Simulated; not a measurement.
CuPt: the effect of functional

The system is CuPt.

```
Pt Cu
1.0
     1.38022    0.79687    4.30031
    -1.38022    0.79687    4.30031
     0.00000   -1.59375    4.30031
Pt Cu
1 1
Direct
  0.50000 0.50000 0.50000
  0.00000 0.00000 0.00000
```

The cell comes from a database or a generator and needn't be the stable form of this composition.

The cell isn't the ideal one: volume scaled by 1.04.

Alike in all runs:

- Program: an electronic-structure code
- Task: single point
- Potentials or basis: all-electron LAPW, scalar-relativistic
- Cutoff: 279 eV (chosen from the basis error)
- Basis error allowed: 0.001 eV/atom
- k mesh: 11 × 11 × 11
- Occupations: fermi-dirac, width 0.05 eV
- Spin: no spin polarisation

```csv
functional,pressure (GPa)
LDA,-16.5
PBEsol,-11.3
r2SCAN,?
```

**Question.** What does the run with functional r2SCAN give?

**Answer.** Pressure -8.0 GPa.

Cost: 3 timed runs behind this (inputs of 2 atoms) took 58 s to 1.8 min of wall time each, on one thread of Arm Neoverse N1 or Arm Neoverse V1. The hosts were shared with other jobs. The program was a development build.
